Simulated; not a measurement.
input.yaml

```yaml
crystal:
  lattice:
    - [0.0, 4.993, 4.993]
    - [4.993, 0.0, 4.993]
    - [4.993, 4.993, 0.0]
  atoms:
    - { symbol: Zn, position: [0.0, 0.0, 0.0] }
    - { symbol: Zn, position: [0.25, 0.25, 0.25] }
    - { symbol: Cr, position: [0.625, 0.625, 0.625], spin: 2.95 }
    - { symbol: Cr, position: [0.125, 0.625, 0.625], spin: 2.95 }
    - { symbol: Cr, position: [0.625, 0.625, 0.125], spin: 2.95 }
    - { symbol: Cr, position: [0.625, 0.125, 0.625], spin: 2.95 }
    - { symbol: S, position: [0.3842, 0.3842, 0.3842] }
    - { symbol: S, position: [0.4026, 0.8658, 0.8658] }
    - { symbol: S, position: [0.3842, 0.3842, 0.8474] }
    - { symbol: S, position: [0.8658, 0.4026, 0.8658] }
    - { symbol: S, position: [0.8474, 0.3842, 0.3842] }
    - { symbol: S, position: [0.8658, 0.8658, 0.8658] }
    - { symbol: S, position: [0.3842, 0.8474, 0.3842] }
    - { symbol: S, position: [0.8658, 0.8658, 0.4026] }
basis:
  ecutwfc: 420
kpoints:
  mp_grid: { grid: [6, 6, 6] }
hamiltonian:
  xc: pbe
scf:
  occupations: { method: gaussian, width: 0.1 }
output:
  forces: true
  stress: true
  eigenvalues: true
  populations: true
magnetization:
  spin_polarized: true
```

Launched with
```bash
dft run input.yaml --threads 4 --pin off --max-ram 10240MiB --backend cpu --events-out ev --progress --plain --runs-dir out
```

Method: DFT PBE, scalar-relativistic, plane waves, PAW.

Part of what the program printed, abridged:

```
Pseudopotentials: kind: paw
Pseudopotential: Zn, paw, valence charge 12, recommended cutoff 420 eV (normal)
Pseudopotential: Cr, paw, valence charge 14, recommended cutoff 420 eV (normal)
Pseudopotential: S, paw, valence charge 6, recommended cutoff 420 eV (normal)
Functional definition: PBE
Crystal: 14 atoms, lattice volume = 248.951 Å³
Basis set: ecut = 420 eV, 4909 PW (Γ), exchange–correlation on 96×96×96 points (8 copies of the dense FFT grid, shifted against one another)
Bands: 84, of which v1, the nominal top of the filled ones, is band 64 counted from 1 (63 counted from 0)
Symmetry: 48 space group operations
Space group: Fd-3m (ITA 227), of the structure as read, at distance tolerance 6.3e-5 Å
Magnetic group: BNS 227.128 (UNI 1630), of the structure as read, at distance tolerance 6.3e-5 Å
k-points: 16 of 216
Initial density: superposition of atomic densities (chi_scale 0.1, normalization cell, long waves kept (reshape's long-wave potential 0.01 eV rms))
Starting moments: Σ|m| = 11.8 μB on 4 of 14 sites
Initial wavefunctions: pseudopotential atomic-orbital guess
Functional: x = pbe(κ = 0.804, μ = 0.21951497), c = pbe(β = 0.06672455)
SCF iter   1: F=—  HF=-27377.521420 eV  |F-HF|=—  |Δ(HF+E_count)|=         —  Δρ=3.34e-2 (↑2.86e-2 ↓3.34e-2) dr2=5.54e0  dr2_m=9.51e-1  M=11.969 μB ∫|m|=12.703 μB  β_m=0.30  ethr=3.10e-3  ⟨swp⟩=6.9  Hψ=10197  notcnv=0  defer=3
Mixer restart at iter 1: flushing history
spin=Collinear: Resta preconditioning applied to the charge; magnetization (m = ρ↑ − ρ↓) channel mixes plain (no charge-response kernel on spin).
SCF iter   2: F=—  HF=-27376.793759 eV  |F-HF|=—  |Δ(HF+E_count)|=   7.28e-1  Δρ=2.32e-2 (↑2.22e-2 ↓2.32e-2) dr2=2.47e0  dr2_m=6.65e-1  M=11.989 μB ∫|m|=12.881 μB  β_m=0.60  ethr=3.10e-3  ⟨swp⟩=2.0  Hψ=3620  notcnv=0  defer=290
SCF iter   3: F=—  HF=-27376.321904 eV  |F-HF|=—  |Δ(HF+E_count)|=   4.72e-1  Δρ=7.30e-3 (↑7.30e-3 ↓6.77e-3) dr2=4.07e-1  dr2_m=1.15e-2  M=11.991 μB ∫|m|=12.991 μB  β_m=0.57  ethr=1.93e-3  ⟨swp⟩=2.0  Hψ=3853  notcnv=0  defer=299
SCF iter   4: F=—  HF=-27376.302412 eV  |F-HF|=—  |Δ(HF+E_count)|=   1.95e-2  Δρ=1.71e-3 (↑1.71e-3 ↓1.62e-3) dr2=2.77e-2  dr2_m=9.75e-5  M=11.993 μB ∫|m|=13.085 μB  β_m=0.76  ethr=3.18e-4  ⟨swp⟩=2.1  Hψ=4740  notcnv=0  defer=290
SCF iter   5: F=—  HF=-27376.313268 eV  |F-HF|=—  |Δ(HF+E_count)|=   1.09e-2  Δρ=1.21e-3 (↑1.21e-3 ↓1.17e-3) dr2=1.23e-2  dr2_m=4.18e-5  M=11.993 μB ∫|m|=13.083 μB  β_m=0.65  ethr=2.16e-5  ⟨swp⟩=2.0  Hψ=3904  notcnv=0  defer=290
SCF iter   6: F=—  HF=-27376.311060 eV  |F-HF|=—  |Δ(HF+E_count)|=   2.21e-3  Δρ=3.13e-4 (↑3.13e-4 ↓3.07e-4) dr2=1.87e-3  dr2_m=1.19e-5  M=11.993 μB ∫|m|=13.078 μB  β_m=0.82  ethr=9.58e-6  ⟨swp⟩=2.0  Hψ=4047  notcnv=0  defer=290
SCF iter   7: F=—  HF=-27376.312593 eV  |F-HF|=—  |Δ(HF+E_count)|=   1.53e-3  Δρ=1.12e-4 (↑1.10e-4 ↓1.12e-4) dr2=1.22e-4  dr2_m=6.09e-6  M=11.993 μB ∫|m|=13.076 μB  β_m=0.90  ethr=1.46e-6  ⟨swp⟩=2.0  Hψ=4171  notcnv=0  defer=290
SCF iter   8: F=—  HF=-27376.312807 eV  |F-HF|=—  |Δ(HF+E_count)|=   2.15e-4  Δρ=8.98e-5 (↑8.98e-5 ↓3.79e-5) dr2=3.93e-5  dr2_m=2.04e-6  M=11.993 μB ∫|m|=13.074 μB  β_m=0.95  ethr=9.51e-8  ⟨swp⟩=2.0  Hψ=4221  notcnv=0  defer=290
SCF iter   9: F=—  HF=-27376.312838 eV  |F-HF|=—  |Δ(HF+E_count)|=   3.08e-5  Δρ=1.83e-5 (↑1.83e-5 ↓9.74e-6) dr2=2.14e-6  dr2_m=7.31e-8  M=11.993 μB ∫|m|=13.075 μB  β_m=0.97  ethr=3.07e-8  ⟨swp⟩=2.1  Hψ=3940  notcnv=0  defer=290
SCF iter  10: F=—  HF=-27376.312840 eV  |F-HF|=—  |Δ(HF+E_count)|=   1.77e-6  Δρ=4.87e-6 (↑4.87e-6 ↓3.64e-6) dr2=1.80e-7  dr2_m=2.06e-9  M=11.993 μB ∫|m|=13.075 μB  β_m=0.99  ethr=1.67e-9  ⟨swp⟩=2.0  Hψ=3758  notcnv=0  defer=290
SCF iter  11: F=-27376.312840 eV  HF=-27376.312840 eV  |F-HF|=6.78e-8  |Δ(HF+E_count)|=   1.46e-7  Δρ=2.84e-6 (↑2.84e-6 ↓1.92e-6) dr2=7.55e-8  dr2_m=5.72e-10  M=11.993 μB ∫|m|=13.075 μB  ethr=7.81e-11  ⟨swp⟩=9.2  Hψ=12783  notcnv=0
SCF 1 converged in 11 iterations: F = -27376.312840 eV  dr2 = 7.55e-8
SCF converged after 11 iterations
Magnetization: 11.9927 μB (69.9963 up, 58.0037 down)
Absolute magnetization: 13.0742 μB (∫|ρ↑−ρ↓|, with the PAW one-centre terms)
Spin contamination: 0.2079 ħ² per cell (⟨S²⟩ above its minimum at these occupations)
Per-site moments (μB) at R_I (Å): [(0.01927507, 0.95747767), (0.01927507, 0.95747767), (2.68365647, 0.99335621), (2.68365647, 0.99335621), (2.68365647, 0.99335621), (2.68365647, 0.99335621), (-0.04071019, 0.95747767), (-0.04071019, 0.95747767), (-0.04071019, 0.95747767), (-0.04071019, 0.95747767), (-0.04071019, 0.95747767), (-0.04071019, 0.95747767), (-0.04071019, 0.95747767), (-0.04071019, 0.95747767)]
Free energy (F): -27376.312840 eV
Harris-Foulkes:  -27376.312840 eV  (|F-HF|=6.78e-8)
Internal energy: -27376.312012 eV  (E = F + TS)
E sigma→0 (E₀):  -27376.312426 eV
Entropy (-TS):   -0.000828 eV (-0.059 meV/atom)
Fermi energy:    8.582000 eV
--- Per-component energies (eV) ---
  E_band       = -1019.541057
  E_kinetic    = 2485.776992
  E_local      = -12643.924093  (includes V_loc(G=0)·N_el)
  E_nonlocal   = 1779.452779
  E_hartree    = 5335.054265
  E_xc         = -1608.298841
  E_vxc        = -1513.717830  (∫ρ·V_xc dr)
  E_paw        = -13245.024976  (= ΣΔE_a)
  E_vpaw       = -1797.265759  (= ΣTr[D̂ρ^β])
  E_aug_tail   = 0.000832  (compensation charges beyond the density's cutoff)
  E_ewald      = -9479.348970
  E_smearing   = -0.000828  (= −TS)
--- Forces (eV/Å), atoms counted from 1 ---
  atom   1  Zn     0.00000000     0.00000000     0.00000000
  atom   2  Zn     0.00000000     0.00000000     0.00000000
  atom   3  Cr     0.00000000     0.00000000     0.00000000
  atom   4  Cr     0.00000000     0.00000000     0.00000000
  atom   5  Cr     0.00000000     0.00000000     0.00000000
  atom   6  Cr     0.00000000     0.00000000     0.00000000
  atom   7  S      0.18186172     0.18186172     0.18186172
  atom   8  S     -0.18186172     0.18186172     0.18186172
  atom   9  S     -0.18186172    -0.18186172     0.18186172
  atom  10  S      0.18186172    -0.18186172     0.18186172
  atom  11  S      0.18186172    -0.18186172    -0.18186172
  atom  12  S     -0.18186172    -0.18186172    -0.18186172
  atom  13  S     -0.18186172     0.18186172    -0.18186172
  atom  14  S      0.18186172     0.18186172    -0.18186172
--- Stress (GPa, compression-positive) ---
        0.943923       0.000000       0.000000
        0.000000       0.943923       0.000000
        0.000000       0.000000       0.943923
  P = ⅓ Tr σ = 0.9439 GPa (9.439 kbar)
--- Band table (eV; the first three rows and the last of 32) ---
  k-point 0 ↑: bands = ["-64.2167", "-64.2151", "-64.2151", "-64.2151", "-35.6051", "-35.5834", "-35.5834", "-35.5834", "-35.5616", "-35.5616", "-35.5593", "-35.5593", "-35.5593", "-35.5533", "-35.5533", "-35.5533", "-5.6965", "-4.2952", "-3.9861", "-3.9861", "-3.9861", "-3.8941", "-3.8941", "-3.8941", "1.3972", "1.5602", "1.5602", "1.5602", "1.5983", "1.5983", "1.6389", "1.6389", "1.6389", "1.7130", "1.7130", "2.2216", "2.6246", "2.6246", "2.6246", "4.0294", "4.0294", "4.8371", "4.8371", "5.3459", "5.3459", "5.3459", "5.6297", "5.6297", "5.6297", "5.7266", "5.7266", "5.7266", "6.4962", "6.4962", "6.4962", "6.5758", "6.7902", "6.7902", "7.3083", "7.3083", "7.3083", "7.6128", "7.6128", "7.612 ...
  k-point 1 ↑: bands = ["-64.2166", "-64.2152", "-64.2151", "-64.2151", "-35.6039", "-35.5840", "-35.5831", "-35.5831", "-35.5614", "-35.5614", "-35.5599", "-35.5592", "-35.5592", "-35.5538", "-35.5538", "-35.5533", "-5.6214", "-4.3443", "-4.0818", "-3.9928", "-3.9928", "-3.8972", "-3.8920", "-3.8920", "1.3783", "1.5158", "1.5568", "1.5568", "1.6036", "1.6036", "1.6263", "1.6263", "1.7104", "1.7104", "1.7759", "2.3478", "2.7611", "2.7611", "2.9276", "4.0263", "4.0263", "4.7951", "4.7951", "5.2222", "5.2669", "5.2669", "5.3018", "5.4746", "5.6251", "5.6251", "5.7105", "5.7105", "6.2891", "6.2891", "6.5833", "6.8488", "6.9657", "6.9657", "6.9850", "7.2683", "7.2683", "7.6127", "7.6441", "7.644 ...
  k-point 2 ↑: bands = ["-64.2164", "-64.2153", "-64.2151", "-64.2151", "-35.6011", "-35.5857", "-35.5826", "-35.5826", "-35.5610", "-35.5610", "-35.5610", "-35.5590", "-35.5590", "-35.5551", "-35.5551", "-35.5533", "-5.4133", "-4.5996", "-4.1148", "-4.0050", "-4.0050", "-3.9556", "-3.8889", "-3.8889", "1.3492", "1.4535", "1.5536", "1.5536", "1.5850", "1.5850", "1.6357", "1.6357", "1.7029", "1.7029", "2.1357", "2.6029", "3.1163", "3.1163", "3.6638", "3.9671", "3.9671", "4.5278", "4.6475", "4.6475", "5.0997", "5.1597", "5.1597", "5.2262", "5.3078", "5.3078", "5.8674", "5.8674", "5.9967", "6.2240", "6.2240", "6.7512", "7.0869", "7.0869", "7.2078", "7.2078", "7.2140", "7.6125", "7.6435", "7.722 ...
  k-point 15 ↓: bands = ["-61.2672", "-61.2672", "-61.2663", "-61.2663", "-32.6824", "-32.6824", "-32.6800", "-32.6800", "-32.6772", "-32.6772", "-32.6746", "-32.6746", "-32.6529", "-32.6529", "-32.6383", "-32.6383", "-4.8474", "-4.8474", "-4.3860", "-4.3860", "-3.9643", "-3.9643", "-3.8266", "-3.8266", "1.4058", "1.4058", "1.5697", "1.5697", "1.6072", "1.6072", "1.6816", "1.6816", "1.6853", "1.6853", "3.1532", "3.1532", "3.8385", "3.8385", "4.3816", "4.3816", "4.6367", "4.6367", "4.8210", "4.8210", "5.0130", "5.0130", "5.4739", "5.4739", "5.7559", "5.7559", "5.8916", "5.8916", "6.3219", "6.3219", "6.6308", "6.6308", "6.8686", "6.8686", "9.8126", "9.8126", "10.2407", "10.2407", "10.5134", "1 ...
--- Löwdin populations: 14 sites ---
  site symbol q [e]    m [muB]
     0     Zn     10.7156     0.0293
     1     Zn     10.7156     0.0293
     2     Cr     13.2910     3.0460
     3     Cr     13.2910     3.0460
     4     Cr     13.2910     3.0460
     5     Cr     13.2910     3.0460
     6      S      6.5588    -0.0582
     7      S      6.5588    -0.0582
     8      S      6.5588    -0.0582
     9      S      6.5588    -0.0582
    10      S      6.5588    -0.0582
    11      S      6.5588    -0.0582
    12      S      6.5588    -0.0582
    13      S      6.5588    -0.0582
  spilling = 0.007299 (of n_electrons = 128.000000)
```

The run converged.

It took 17 s on 4 threads of Arm Neoverse V2 (shared host), peak memory 1.1 GiB.

Moments started parallel, and an antiferromagnetic order may lie lower.